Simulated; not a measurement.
# Ti2O: stress in a strained cell

Aim: deform Ti2O (equal xx and yy strain of -1 %) and compute stress, forces and field gradients with LAPW, PAW and all-electron datasets made for the crystal.

Program: an electronic-structure code. Level of theory: DFT PBEsol, scalar-relativistic. These are calculated values, not measurements.

## Step 1: Starting point

The structure is trigonal, space group P-3m1 (No. 164). Conventional cell: a = 2.919 Å, b = 2.919 Å, c = 4.713 Å, α = 90.00°, β = 90.00°, γ = 120.00°. Ti (site symmetry 3m) has 3 O at 2.14 Å in its first shell of neighbours. Around O (site symmetry -3m) lie 6 Ti at 2.14 Å.

As a file:

```
Ti O
1.0
     2.91940    0.00000    0.00000
    -1.45970    2.52827    0.00000
     0.00000    0.00000    4.71300
Ti O
2 1
Direct
  0.66667 0.33333 0.27874
  0.33333 0.66667 0.72126
  0.00000 0.00000 0.00000
```

Atoms are numbered in the order of the input: Ti1, Ti2, O3.

## Step 2: The deformed structure

Space group P-3m1 before, P-3m1 after.

## Step 3: Full-potential LAPW

input.yaml

```yaml
crystal:
  lattice:
    - [2.8902040436, 0.0, 0.0]
    - [-1.4451020218, 2.5029901239, 0.0]
    - [0.0, 0.0, 4.713]
  atoms:
    - { symbol: Ti, position: [0.6666666667, 0.3333333333, 0.27874] }
    - { symbol: Ti, position: [0.3333333333, 0.6666666667, 0.72126] }
    - { symbol: O, position: [0.0, 0.0, 0.0] }
kpoints:
  mp_grid: { grid: [13, 13, 7] }
  band_path:
    path:
      - [0.0, 0.0, 0.0]
      - [0.5, 0.0, 0.0]
      - [0.3333333333, 0.3333333333, 0.0]
      - [0.0, 0.0, 0.0]
      - [0.0, 0.0, 0.5]
      - [0.5, 0.0, 0.5]
      - [0.3333333333, 0.3333333333, 0.5]
      - [0.0, 0.0, 0.5]
      - [0.5, 0.0, 0.5]
    npoints: 5
scf:
  occupations: { method: fermi_dirac, width: 0.05 }
hamiltonian:
  xc: pbesol
  pseudopotentials: { kind: all_electron, lapw: { basis_error: 0.001 } }
output:
  forces: true
  stress: true
  eigenvalues: true
```

On the command line:

```bash
$ dft run input.yaml --threads 1 --pin off --max-ram 4096MiB --backend cpu --events-out ev --progress --plain --runs-dir out
```

Log, cut to the lines that bear on the results:

```text
LAPW: plane waves up to 9.579 Å⁻¹, error target 1.0e-3 eV per atom; small_component_spin mean_spin; O in spheres of 0.980 Å, 8 of its electrons in bands, Dirac shells []; Ti in spheres of 1.144 Å, 18 of its electrons in bands, Dirac shells []
[...]
Pseudopotentials: kind: all_electron
Pseudopotential: Ti, LAPW, valence charge 18, Koelling and Harmon's equation, gaussian nucleus
Pseudopotential: O, LAPW, valence charge 8, Koelling and Harmon's equation, gaussian nucleus
Functional definition: PBEsol
[...]
Crystal: 3 atoms, lattice volume = 34.095 Å³
Basis set: ecut = 349.5995421820662 eV, 537 PW (Γ), exchange–correlation at level 2
Bands: 27, of which v1, the nominal top of the filled ones, is band 22 counted from 1 (21 counted from 0)
Symmetry: 12 space group operations
Space group: P-3m1 (ITA 164), of the structure as read, at distance tolerance 3.2e-5 Å
k-points: 126 of 1183
[...]
SCF iter   1: F=—  HF=-48461.406390 eV  |F-HF|=—  |Δ(HF+E_count)|=         —  Δρ=8.09e-2  dr2=2.41e0  ethr=5.47e-3  ⟨swp⟩=2.0  Hψ=21964  notcnv=0
[...]
the basis was enlarged: its passes take 544.5 KiB over the memory plan, 1 of 1 planned eigensolver slots
[...]
SCF iter  11: F=-48460.007961 eV  HF=-48460.007961 eV  |F-HF|=1.10e-8  |Δ(HF+E_count)|=   1.63e-8  Δρ=5.12e-6  dr2=1.09e-8  ethr=2.48e-10  ⟨swp⟩=2.0  Hψ=10628  notcnv=0
[...]
NSCF: frozen V_eff on 41 k-points
SCF converged after 11 iterations
Free energy (F): -48460.007961 eV
[...]
E sigma→0 (E₀):  -48460.004287 eV
Entropy (-TS):   -0.007348 eV (-2.449 meV/atom)
Fermi energy:    16.820151 eV
[...]
--- Forces (eV/Å), atoms counted from 1 ---
  atom   1  Ti    -0.00000000     0.00000000    -1.25277357
  atom   2  Ti     0.00000000    -0.00000000     1.25277357
  atom   3  O      0.00000000     0.00000000     0.00000000
[...]
--- Stress (GPa, compression-positive) ---
        8.151631       0.000000       0.000000
        0.000000       8.151631       0.000000
        0.000000       0.000000      10.358772
  P = ⅓ Tr σ = 8.8873 GPa (88.873 kbar)
--- Band table (eV; the first three rows and the last of 126) ---
[...]
```

Run time: 77 s. Hardware: 1 thread of Intel Xeon Platinum 8259CL at 2.50GHz (Skylake/Cascade Lake), shared host; peak memory 0.64 GiB.

In short: pressure 8.89 GPa; no gap; largest force 1.253 eV/Å.

## Step 4: PAW with frozen cores

input.yaml

```yaml
crystal:
  lattice:
    - [2.8902040436, 0.0, 0.0]
    - [-1.4451020218, 2.5029901239, 0.0]
    - [0.0, 0.0, 4.713]
  atoms:
    - { symbol: Ti, position: [0.6666666667, 0.3333333333, 0.27874] }
    - { symbol: Ti, position: [0.3333333333, 0.6666666667, 0.72126] }
    - { symbol: O, position: [0.0, 0.0, 0.0] }
kpoints:
  mp_grid: { grid: [13, 13, 7] }
scf:
  occupations: { method: fermi_dirac, width: 0.05 }
hamiltonian:
  xc: pbesol
  pseudopotentials: { kind: paw }
output:
  forces: true
  stress: true
  eigenvalues: true
  efg: { contact_densities: true }
```

On the command line:

```bash
$ dft run input.yaml --threads 1 --pin off --max-ram 4096MiB --backend cpu --events-out ev --progress --plain --runs-dir out
```

Log:

```text
Engine: dft
Pseudopotentials: kind: paw
Pseudopotential: Ti, paw, valence charge 12, recommended cutoff 420 eV (normal)
Pseudopotential: O, paw, valence charge 6, recommended cutoff 420 eV (normal)
[... 1 set-up line as earlier in the session ...]
  exchange = pbesol_x
  correlation = pbesol_c
Crystal: 3 atoms, lattice volume = 34.095 Å³
Basis set: ecut = 420 eV, 663 PW (Γ), exchange–correlation on 40×40×64 points (8 copies of the dense FFT grid, shifted against one another)
Bands: 19, of which v1, the nominal top of the filled ones, is band 15 counted from 1 (14 counted from 0)
[... 2 set-up lines as earlier in the session ...]
k-points: 126 of 1183
Non-local potential: Ti, projectors of the file, l = 0: 3, l = 1: 2, l = 2: 3, l = 3: 1
Non-local potential: O, projectors of the file, l = 0: 2, l = 1: 2, l = 2: 1
PAW form: soft (Blöchl's): semilocal exchange-correlation on the pseudo side does not see the compensation charge
PAW frozen core: Ti, regenerated for the run's functional, and the local potential with it (the file was generated under x = pbe(κ = 0.804, μ = 0.2195149727645171), c = pbe(β = 0.06672455060314922))
PAW frozen core: O, regenerated for the run's functional, and the local potential with it (the file was generated under x = pbe(κ = 0.804, μ = 0.2195149727645171), c = pbe(β = 0.06672455060314922))
PAW one-centre angular grid: Ti, 590 points (default); XC on 64 Gauss nodes
PAW one-centre angular grid: O, 110 points (default); XC on 64 Gauss nodes
Initial density: superposition of atomic densities (neutral atoms: chi_scale 0, normalization atom), corrected by the library's trained network
Initial wavefunctions: pseudopotential atomic-orbital guess
Functional: x = pbesol(κ = 0.804, μ = 0.12345679012345678), c = pbesol(β = 0.046)
SCF iter   1: F=—  HF=-5511.720717 eV  |F-HF|=—  |Δ(HF+E_count)|=         —  Δρ=1.44e-2  dr2=7.49e-2  ethr=1.77e-3  ⟨swp⟩=4.2  Hψ=8963  notcnv=0
preconditioner: auto → Kerker (q_TF=auto, 2.671 Å⁻¹)  [metal: Δε(μ)=0.043 eV  Ē_g=8.172 eV  σ=0.050 eV  W_gap=0.21  n_scr=10 (ndim 8)  ℏωp=23.8 eV  f_vac=0.000  D(μ)=0.85/eV (n_scr^D=2)]
SCF iter   2: F=—  HF=-5511.706297 eV  |F-HF|=—  |Δ(HF+E_count)|=   1.44e-2  Δρ=5.78e-3  dr2=1.83e-2  ethr=2.50e-4  ⟨swp⟩=2.0  Hψ=3866  notcnv=0
SCF iter   3: F=—  HF=-5511.702515 eV  |F-HF|=—  |Δ(HF+E_count)|=   3.78e-3  Δρ=1.73e-3  dr2=2.83e-3  ethr=6.10e-5  ⟨swp⟩=2.0  Hψ=3233  notcnv=0
SCF iter   4: F=—  HF=-5511.701680 eV  |F-HF|=—  |Δ(HF+E_count)|=   8.35e-4  Δρ=4.49e-4  dr2=1.46e-4  ethr=9.43e-6  ⟨swp⟩=2.0  Hψ=2856  notcnv=0
SCF iter   5: F=—  HF=-5511.701643 eV  |F-HF|=—  |Δ(HF+E_count)|=   3.73e-5  Δρ=9.37e-5  dr2=2.72e-6  ethr=4.88e-7  ⟨swp⟩=2.1  Hψ=3147  notcnv=0
SCF iter   6: F=—  HF=-5511.701630 eV  |F-HF|=—  |Δ(HF+E_count)|=   1.25e-5  Δρ=2.99e-5  dr2=3.35e-7  ethr=9.06e-9  ⟨swp⟩=2.3  Hψ=3998  notcnv=0
SCF iter   7: F=-5511.701630 eV  HF=-5511.701630 eV  |F-HF|=3.60e-8  |Δ(HF+E_count)|=   9.44e-8  Δρ=1.25e-5  dr2=4.37e-8  ethr=3.33e-10  ⟨swp⟩=5.1  Hψ=9468  notcnv=0
SCF 1 converged in 7 iterations: F = -5511.701630 eV  dr2 = 4.37e-8
SCF converged after 7 iterations
Free energy (F): -5511.701630 eV
Harris-Foulkes:  -5511.701630 eV  (|F-HF|=3.60e-8)
Internal energy: -5511.694284 eV  (E = F + TS)
E sigma→0 (E₀):  -5511.697957 eV
Entropy (-TS):   -0.007346 eV (-2.449 meV/atom)
Fermi energy:    16.379070 eV
--- Per-component energies (eV) ---
  E_band       = -226.210079
  E_kinetic    = 727.009053
  E_local      = -1638.646169  (includes V_loc(G=0)·N_el)
  E_nonlocal   = 65.930673
  E_hartree    = 668.697135
  E_xc         = -269.649405
  E_vxc        = -341.125413  (∫ρ·V_xc dr)
  E_paw        = -2197.548162  (= ΣΔE_a)
  E_vpaw       = -376.770932  (= ΣTr[D̂ρ^β])
  E_aug_tail   = 0.002631  (compensation charges beyond the density's cutoff)
  E_ewald      = -2867.804095
  E_core_change = 0.314057  (= ΣΔE_core)
  E_smearing   = -0.007346  (= −TS)
  E_closure    = 0.000000  (closes the sum)
  Σ components = -5511.701630   (vs F -5511.701630, Δ=0.00e0)
--- Forces (eV/Å), atoms counted from 1 ---
  atom   1  Ti    -0.00000000     0.00000000    -1.25157692
  atom   2  Ti     0.00000000    -0.00000000     1.25157692
  atom   3  O      0.00000000     0.00000000     0.00000000
  max |Σ_I F_I| component: 2.22e-16 eV/Å
--- Stress (GPa, compression-positive) ---
        8.135642       0.000000       0.000000
        0.000000       8.135642       0.000000
        0.000000       0.000000      10.380905
  P = ⅓ Tr σ = 8.8841 GPa (88.841 kbar)
--- PAW observables at the nuclei: V_zz in 10²¹ V/m², potentials from the cell's mean, atoms counted from 1 ---
  atom   1  Ti V_zz =    -0.752620   η = 0.0000   by run symmetry: allowed
            electrostatic potential = -2534.125254 V   contact ρ = 56641.305198 e/Å³
  atom   2  Ti V_zz =    -0.752620   η = 0.0000   by run symmetry: allowed
            electrostatic potential = -2534.125254 V   contact ρ = 56641.305198 e/Å³
  atom   3  O  V_zz =    -0.643699   η = 0.0000   by run symmetry: allowed
            electrostatic potential = -627.686175 V   contact ρ = 2142.966189 e/Å³
--- Band table (eV; the first three rows and the last of 126) ---
  k-point 0: bands = ["-40.4948", "-40.2998", "-17.3884", "-16.5268", "-16.5268", "-16.4312", "-16.3982", "-16.3982", "-4.7333", "8.6069", "10.5472", "10.5472", "12.6349", "15.9022", "16.6801", "16.8346", "16.8346", "17.3292", "17.3292"]
  k-point 1: bands = ["-40.4891", "-40.3057", "-17.3476", "-16.5244", "-16.5244", "-16.4782", "-16.4006", "-16.4006", "-4.7172", "8.5059", "10.5283", "10.5283", "12.8709", "15.6563", "16.8008", "16.8008", "16.9576", "17.3267", "17.3267"]
  k-point 2: bands = ["-40.4748", "-40.3206", "-17.2346", "-16.6048", "-16.5187", "-16.5187", "-16.4063", "-16.4063", "-4.6809", "8.3015", "10.4876", "10.4876", "13.4519", "15.2636", "16.6216", "16.6216", "17.3946", "17.6901", "17.6901"]
  k-point 125: bands = ["-40.2963", "-40.2840", "-17.1024", "-17.1007", "-16.9695", "-16.8387", "-16.5437", "-16.5232", "-4.1376", "8.5101", "8.8547", "9.3758", "14.6518", "15.4613", "15.4946", "17.6662", "17.7740", "18.2383", "19.2378"]
```

It took 8.4 s on 1 thread of Intel Xeon Platinum 8259CL at 2.50GHz (Skylake/Cascade Lake), shared host; peak memory 0.43 GiB.

Read from it: pressure 8.88 GPa; no gap; largest force 1.252 eV/Å; Vzz Ti1 -0.75 (η = 0.00), O3 -0.64 (η = 0.00) (10²¹ V/m²).

## Step 5: All-electron PAW on datasets made for the crystal

input.yaml, as its differences from that of step 4:

```diff
@@ -15,3 +15,3 @@
   xc: pbesol
-  pseudopotentials: { kind: paw }
+  pseudopotentials: { kind: all_electron, datasets: crystal }
 output:
```

On the command line:

```bash
$ dft run input.yaml --threads 1 --pin off --max-ram 4096MiB --backend cpu --events-out ev --progress --plain --runs-dir out
```

Log, cut to the lines that bear on the results:

```text
[...]
band count auto-derived: 25 (N_el = 30.0; filled up to band 15; 19 by the electrons, moments and atoms)
[...]
[... 1 set-up line as earlier in the session ...]
Pseudopotential: Ti, paw, valence charge 12, recommended cutoff 400 eV (normal), Koelling and Harmon's equation, gaussian nucleus
Pseudopotential: O, paw, valence charge 6, recommended cutoff 400 eV (normal), Koelling and Harmon's equation, gaussian nucleus
[... 1 set-up line as earlier in the session ...]
[...]
Crystal: 3 atoms, lattice volume = 34.095 Å³
Basis set: ecut = 400 eV, 615 PW (Γ), exchange–correlation on 40×40×64 points (8 copies of the dense FFT grid, shifted against one another)
Bands: 25, of which v1, the nominal top of the filled ones, is band 15 counted from 1 (14 counted from 0)
[... 2 set-up lines as earlier in the session ...]
k-points: 126 of 1183
[...]
  atom   2  Ti     0.00000000    -0.00000000     1.25263189
  atom   3  O      0.00000000     0.00000000     0.00000000
[...]
--- Stress (GPa, compression-positive) ---
        8.151023       0.000000       0.000000
        0.000000       8.151023      -0.000000
        0.000000       0.000000      10.358895
  P = ⅓ Tr σ = 8.8870 GPa (88.870 kbar)
--- PAW observables at the nuclei: V_zz in 10²¹ V/m², potentials from the cell's mean, atoms counted from 1 ---
  atom   1  Ti V_zz =    -0.703104   η = 0.0000   by run symmetry: allowed
            electrostatic potential = -2532.636073 V   contact ρ = 56688.267685 e/Å³
  atom   2  Ti V_zz =    -0.703104   η = 0.0000   by run symmetry: allowed
            electrostatic potential = -2532.636073 V   contact ρ = 56688.267685 e/Å³
  atom   3  O  V_zz =    -0.636181   η = 0.0000   by run symmetry: allowed
            electrostatic potential = -626.912529 V   contact ρ = 2143.486764 e/Å³
--- Band table (eV; the first three rows and the last of 126) ---
[... band rows left out ...]
[...]
```

Wall time 46 s (1 thread of Intel Xeon Platinum 8259CL at 2.50GHz (Skylake/Cascade Lake), shared host); peak memory 0.75 GiB.

In short: pressure 8.89 GPa; no gap; largest force 1.253 eV/Å; Vzz Ti1 -0.70 (η = 0.00), O3 -0.64 (η = 0.00) (10²¹ V/m²).

## Step 6: Side by side

Stress (GPa, compression positive):

| method | xx | yy | zz | yz | xz | xy |
| --- | --- | --- | --- | --- | --- | --- |
| LAPW | 8.15 | 8.15 | 10.36 | 0.00 | 0.00 | 0.00 |
| PAW | 8.14 | 8.14 | 10.38 | 0.00 | 0.00 | 0.00 |
| crystal datasets | 8.15 | 8.15 | 10.36 | 0.00 | 0.00 | 0.00 |

Forces (eV/Å):

| atom | LAPW x | LAPW y | LAPW z | PAW x | PAW y | PAW z | crystal datasets x | crystal datasets y | crystal datasets z |
| --- | --- | --- | --- | --- | --- | --- | --- | --- | --- |
| Ti1 | 0.000 | 0.000 | -1.253 | 0.000 | 0.000 | -1.252 | 0.000 | 0.000 | -1.253 |
| Ti2 | 0.000 | 0.000 | 1.253 | 0.000 | 0.000 | 1.252 | 0.000 | 0.000 | 1.253 |
| O3 | 0.000 | 0.000 | 0.000 | 0.000 | 0.000 | 0.000 | 0.000 | 0.000 | 0.000 |

| method | pressure (GPa) | largest force (eV/Å) | Vzz Ti1 (10²¹ V/m²) | Vzz O3 (10²¹ V/m²) | SCF cycles, by the record's count |
| --- | --- | --- | --- | --- | --- |
| LAPW | 8.89 | 1.253 | – | – | 11 |
| PAW | 8.88 | 1.252 | -0.75 | -0.64 | 7 |
| crystal datasets | 8.89 | 1.253 | -0.70 | -0.64 | 10 |

## Step 7: Summary of results

| quantity | value |
| --- | --- |
| pressure | LAPW 8.89, PAW 8.88, crystal datasets 8.89 GPa |
| largest shear or deviatoric stress (LAPW) | 1.47 GPa |

The largest part of the stress beyond the pressure is 1.47 GPa in size, in the zz component; the atoms are carried along and not relaxed. No run of the undeformed cell stands beside it, so pressure and stress hold what the given cell had before the change, as far as its symmetry allows. PAW: stress within 0.03 GPa of LAPW, forces within 2 meV/Å. Crystal datasets: stress within 0.01 GPa of LAPW, forces within 1 meV/Å.
